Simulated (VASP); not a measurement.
# ZrSe2 (P-3m1) in VASP: single point with LDA

Aim: the single point of ZrSe2 with LDA.

Program: VASP 6.6.1. These are calculated values, not measurements. Logs are shortened: lines on timing, memory, paths and dates and some standing lists are left out, and cuts for length are marked.

## (1) The cell of the first run

Symmetry: P-3m1, No. 164, trigonal system. Conventional cell: a = 3.798 Å, b = 3.798 Å, c = 6.192 Å, α = 90.00°, β = 90.00°, γ = 120.00°. Zr (site symmetry -3m) has 6 Se at 2.69 Å within 3.5 Å. Se (site symmetry 3m) has 3 Zr at 2.69 Å within 3.5 Å.

## (2) Single point, LDA

File INCAR:

```
PREC = Accurate
ENCUT = 500
EDIFF = 1E-6
ISMEAR = 0
SIGMA = 0.01
LREAL = F
LASPH = T
NELM = 120
ALGO = Normal
ISIF = 2
LWAVE = F
LCHARG = F
NBANDS = 19
GGA_COMPAT = F
LUSENCCL = F
```

File KPOINTS:

```
Automatic mesh
0
Gamma
  6 6 4
```

File POSCAR:

```
ZrSe2
1.0
    3.7980000000      0.0000000000      0.0000000000
   -1.8990000000      3.2891644836      0.0000000000
    0.0000000000      0.0000000000      6.1920000000
Zr Se
1 2
Direct
    0.0000000000      0.0000000000      0.0000000000
    0.3333333333      0.6666666667      0.2514198909
    0.6666666667      0.3333333333      0.7485801091
```

Potentials or basis: VASP PAW LDA potentials, release 64 (Zr_sv, Se).

The run is started by

```
$ cat potpaw_LDA.64/Zr_sv/POTCAR potpaw_LDA.64/Se/POTCAR > POTCAR
$ mpirun -np 1 vasp_std > vasp.out
```

OUTCAR:

```text
PREC = Accurate
   ENCUT = 500
   EDIFF = 1E-6
   ISMEAR = 0
   LREAL = F
   LASPH = T
   NELM = 120
   ISIF = 2

 ion  position               nearest neighbor table
   1  0.000  0.000  0.000-   2 2.69   3 2.69   3 2.69   2 2.69   3 2.69   2 2.69
   2  0.333  0.667  0.251-   1 2.69   1 2.69   1 2.69
   3  0.667  0.333  0.749-   1 2.69   1 2.69   1 2.69

  LATTYP: Found a hexagonal cell.
 ALAT       =     3.7980000000
 C/A-ratio  =     1.6303317536

  Lattice vectors:

 A1 = (   3.7980000000,   0.0000000000,   0.0000000000)
 A2 = (  -1.8990000000,   3.2891644836,   0.0000000000)
 A3 = (   0.0000000000,   0.0000000000,   6.1920000000)

Analysis of symmetry for initial positions (statically):
=====================================================================
 Subroutine PRICEL returns:
 Original cell was already a primitive cell.

 Routine SETGRP: Setting up the symmetry group for a
 hexagonal supercell.

 Subroutine GETGRP returns: Found 12 space group operations
 (whereof 12 operations were pure point group operations)
 out of a pool of 24 trial point group operations.

The static configuration has the point symmetry D_3d.

Analysis of symmetry for dynamics (positions and initial velocities):
=====================================================================
 Subroutine PRICEL returns:
 Original cell was already a primitive cell.

 Routine SETGRP: Setting up the symmetry group for a
 hexagonal supercell.

 Subroutine GETGRP returns: Found 12 space group operations
 (whereof 12 operations were pure point group operations)
 out of a pool of 24 trial point group operations.

The dynamic configuration has the point symmetry D_3d.

 Subroutine INISYM returns: Found 12 space group operations
 (whereof 12 operations are pure point group operations),
 and found     1 'primitive' translations

----------------------------------------------------------------------------------------

                                     Primitive cell

  volume of cell :      77.3520

  direct lattice vectors                    reciprocal lattice vectors
     3.798000000  0.000000000  0.000000000     0.263296472  0.152014289 -0.000000000
    -1.899000000  3.289164484  0.000000000     0.000000000  0.304028578  0.000000000
     0.000000000  0.000000000  6.192000000     0.000000000 -0.000000000  0.161498708

  length of vectors
     3.798000000  3.798000000  6.192000000     0.304028578  0.304028578  0.161498708

  position of ions in fractional coordinates (direct lattice)
     0.000000000  0.000000000  0.000000000
     0.333333333  0.666666667  0.251419891
     0.666666667  0.333333333  0.748580109

  ion indices of the primitive-cell ions
   primitive index   ion index
                 1           1
                 2           2
                 3           3

----------------------------------------------------------------------------------------

 KPOINTS: Automatic mesh

Automatic generation of k-mesh.
 Grid dimensions read from file:
 generate k-points for:    6    6    4

 Generating k-lattice:

  Cartesian coordinates                     Fractional coordinates (reciprocal lattice)
     0.043882745  0.025335715 -0.000000000     0.166666667  0.000000000  0.000000000
     0.000000000  0.050671430  0.000000000     0.000000000  0.166666667  0.000000000
     0.000000000 -0.000000000  0.040374677     0.000000000  0.000000000  0.250000000

  Length of vectors
     0.050671430  0.050671430  0.040374677

  Shift w.r.t. Gamma in fractional coordinates (k-lattice)
     0.000000000  0.000000000  0.000000000

 Subroutine IBZKPT returns following result:
 ===========================================

 Found     24 irreducible k-points:

 Following reciprocal coordinates:
            Coordinates               Weight
  0.000000  0.000000  0.000000      1.000000
  0.166667  0.000000  0.000000      6.000000
  0.333333  0.000000  0.000000      6.000000
  0.500000  0.000000  0.000000      3.000000
  0.166667  0.166667  0.000000      6.000000
  0.333333  0.166667  0.000000     12.000000
[... 16 lines left out ...]
  0.333333  0.166667  0.500000     12.000000
  0.333333  0.333333  0.500000      2.000000
   k-points           NKPTS =     24   k-points in BZ     NKDIM =     24   number of bands    NBANDS=     19
   number of dos      NEDOS =    301   number of ions     NIONS =      3
   total plane-waves  NPLWV =  37632
   dimension x,y,z NGX =    28 NGY =   28 NGZ =   48
   dimension x,y,z NGXF=    56 NGYF=   56 NGZF=   96
   ions per type =               1   2
   NGX,Y,Z   is equivalent  to a cutoff of  12.26, 12.26, 12.89 a.u.
   NGXF,Y,Z  is equivalent  to a cutoff of  24.51, 24.51, 25.77 a.u.
 SYSTEM =  unknown system
   PREC   = accura    normal or accurate (medium, high low for compatibility)
   ISTART =      0    job   : 0-new  1-cont  2-samecut
   ICHARG =      2    charge: 1-file 2-atom 10-const
   ISPIN  =      1    spin polarized calculation?
   LNONCOLLINEAR =      F non collinear calculations
   LSORBIT =      F    spin-orbit coupling
   LASPH  =      T    aspherical Exc in radial PAW
   ENCUT  =  500.0 eV  36.75 Ry    6.06 a.u.   6.92  6.92 11.29*2*pi/ulx,y,z
   NELM   =    120;   NELMIN=  2; NELMDL= -5     # of ELM steps
   EDIFF  = 0.1E-05   stopping-criterion for ELM
   LREAL  =      F    real-space projection
   EDIFFG = 0.1E-04   stopping-criterion for IOM
   NSW    =      0    number of steps for IOM
   IBRION =     -1    ionic relax: 0-MD 1-quasi-New 2-CG
   NFREE  =      0    steps in history (QN), initial steepest desc. (CG)
   ISIF   =      2    stress and relaxation
   ISYM   =      2    0-nonsym 1-usesym 2-fastsym
   POTIM  = 0.5000    time-step for ionic-motion
   TEBEG  =    0.0;   TEEND  =   0.0 temperature during run
   PSTRESS=    0.0 pullay stress
   NELECT =      24.0000    total number of electrons
   NUPDOWN=      -1.0000    fix difference up-down
   EMIN   =  10.00;   EMAX   =-10.00  energy-range for DOS
   EFERMI =   0.00;   METHOD = LEGACY
   ISMEAR =     0;   SIGMA  =   0.01  broadening in eV -4-tet -1-fermi 0-gaus
   EFERMI_NEDOS =   21; number of points for ismear=-14 and -15
   IALGO  =     38    algorithm
   IMIX   =      4    mixing-type and parameters
     AMIX     =   0.40;   BMIX     =  1.00
     AMIX_MAG =   1.60;   BMIX_MAG =  1.00
  volume/ion in A,a.u.               =      25.78       174.00
  Fermi-wavevector in a.u.,A,eV,Ry     =   1.108293  2.094371 16.712230  1.228314
  Thomas-Fermi vector in A             =   2.244819
   LORBIT       =      0    0 simple, 1 ext, 2 COOP (PROOUT), +10 PAW based schemes
   GGA     = CA    functional components
   LHFCALC =     F    Hartree Fock is set to
   AEXX    =    0.0000 exact exchange contribution
   IVDW    =     0    specifies the selected vdW correction
   LEPSILON=     F    determine dielectric tensor
   LRPA    =     F    only Hartree local field effects (RPA)
 non-spin polarized calculation
 Gauss-broadening in eV      SIGMA  =   0.01
  energy-cutoff  :      500.00
  volume of cell :       77.35
 maximum number of plane-waves:      1972
   NGX = 13   NGY = 13   NGZ = 23

 number of electron      24.0000004 magnetization

 Free energy of the ion-electron system (eV)
  ---------------------------------------------------
  ext. energy  EPLUGINS =         0.00000000
  ---------------------------------------------------
  free energy    TOTEN  =       -21.57493349 eV

  energy without entropy =      -21.57493349  energy(sigma->0) =      -21.57493349

 E-fermi :   4.2963     XC(G=0):  -9.7655

 val. band max:        4.1966651140   @ k =   0.0000   0.0000   0.0000
 cond. band min:       4.4492163964   @ k =   0.5000   0.0000   0.5000
 fundamental gap:      0.2525512824
 Fermi energy:         4.2962896218

 k-point     1 :       0.0000    0.0000    0.0000
  band No.  band energies     occupation
      1     -45.0225      2.00000
      2     -23.2260      2.00000
      3     -23.1138      2.00000
      4     -23.1138      2.00000
      5      -9.0375      2.00000
      6      -7.7828      2.00000
[... 11 lines left out ...]
     18       8.6649      0.00000
     19       9.1178      0.00000

 k-point     2 :       0.1667    0.0000    0.0000
  band No.  band energies     occupation
      1     -45.0194      2.00000
      2     -23.2150      2.00000
      3     -23.1612      2.00000
      4     -23.1239      2.00000
      5      -8.7970      2.00000
      6      -7.8077      2.00000
[... 11 lines left out ...]
     18      10.0267      0.00000
     19      10.7784      0.00000

 k-point     3 :       0.3333    0.0000    0.0000
  band No.  band energies     occupation
      1     -45.0132      2.00000
      2     -23.2552      2.00000
      3     -23.1920      2.00000
      4     -23.1442      2.00000
      5      -8.2743      2.00000
      6      -7.8431      2.00000
[... 11 lines left out ...]
     18      10.7386      0.00000
     19      11.2588      0.00000

 k-point     4 :       0.5000    0.0000    0.0000
  band No.  band energies     occupation
      1     -45.0101      2.00000
      2     -23.3008      2.00000
      3     -23.1809      2.00000
      4     -23.1543      2.00000
      5      -8.0453      2.00000
      6      -7.7871      2.00000
[... 11 lines left out ...]
     18       9.9644      0.00000
     19      11.2319      0.00000

 k-point     5 :       0.1667    0.1667    0.0000
  band No.  band energies     occupation
      1     -45.0148      2.00000
      2     -23.2223      2.00000
      3     -23.1987      2.00000
      4     -23.1480      2.00000
      5      -8.4055      2.00000
      6      -7.8424      2.00000
[... 11 lines left out ...]
     18      11.6150      0.00000
     19      12.2619      0.00000
[... 334 lines left out ...]
      2     -23.3008      2.00000
      3     -23.1810      2.00000
      4     -23.1543      2.00000
      5      -8.1414      2.00000
      6      -7.6699      2.00000
[... 11 lines left out ...]
     18       9.4246      0.00000
     19      10.4426      0.00000

 k-point    22 :       0.1667    0.1667    0.5000
  band No.  band energies     occupation
      1     -45.0148      2.00000
      2     -23.2222      2.00000
      3     -23.1989      2.00000
      4     -23.1480      2.00000
      5      -8.1831      2.00000
      6      -8.0869      2.00000
[... 11 lines left out ...]
     18      11.4243      0.00000
     19      11.8855      0.00000

 k-point    23 :       0.3333    0.1667    0.5000
  band No.  band energies     occupation
      1     -45.0101      2.00000
      2     -23.2761      2.00000
      3     -23.1834      2.00000
      4     -23.1773      2.00000
      5      -8.0440      2.00000
      6      -7.7838      2.00000
[... 11 lines left out ...]
     18      10.3621      0.00000
     19      11.1064      0.00000

 k-point    24 :       0.3333    0.3333    0.5000
  band No.  band energies     occupation
      1     -45.0085      2.00000
      2     -23.2418      2.00000
      3     -23.2418      2.00000
      4     -23.1761      2.00000
      5      -7.8433      2.00000
      6      -7.8433      2.00000
[... 11 lines left out ...]
     18      11.5894      0.00000
     19      11.7118      0.00000

------------------------ aborting loop because EDIFF is reached ----------------------------------------

  FORCE on cell =-STRESS in cart. coord.  units (eV):
  Direction    XX          YY          ZZ          XY          YZ          ZX
  --------------------------------------------------------------------------------------
  -------------------------------------------------------------------------------------
  Total       -1.7988032     -1.7988032     -1.1297879     -0.0000000      0.0000000      0.0000000
  in kB      -37.2582737    -37.2582737    -23.4010852     -0.0000000      0.0000000      0.0000000
  external PRESSURE =     -32.6392109 kB  Pullay stress =       0.0000000 kB

 VOLUME and BASIS-vectors are now :
 -----------------------------------------------------------------------------
  energy-cutoff  :      500.00
  volume of cell :       77.35
      direct lattice vectors                 reciprocal lattice vectors
     3.798000000  0.000000000  0.000000000     0.263296472  0.152014289 -0.000000000
    -1.899000000  3.289164484  0.000000000     0.000000000  0.304028578  0.000000000
     0.000000000  0.000000000  6.192000000     0.000000000 -0.000000000  0.161498708

 POSITION                                       TOTAL-FORCE (eV/Angst)
 -----------------------------------------------------------------------------------
      0.00000      0.00000      0.00000        -0.000000      0.000000      0.000000
     -0.00000      2.19278      1.55679        -0.000000     -0.000000     -0.145712
      1.89900      1.09639      4.63521         0.000000      0.000000      0.145712
 -----------------------------------------------------------------------------------
    total drift:                                0.000000     -0.000000     -0.000000

  FREE ENERGIE OF THE ION-ELECTRON SYSTEM (eV)
  ---------------------------------------------------
  free  energy   TOTEN  =       -21.5749334942 eV

  energy  without entropy=      -21.5749334942  energy(sigma->0) =      -21.57493349
```

Wall time 45 s (1 × NVIDIA H100 80GB with 1 thread of AMD EPYC 7R13 (Zen 3), shared host); peak memory 1.3 GiB.

Results:

- Free energy: -21.5749 eV
- Pressure: -3.3 GPa
- Largest force: 0.146 eV/Å
- Band gap on the k mesh: 0.25 eV (least direct gap 0.96 eV)

Forces in eV/Å, atoms in the order of the input:
```
Zr   0.000  0.000  0.000
Se   0.000  0.000 -0.146
Se   0.000  0.000  0.146
```

Caveat: the cell stands under tension.
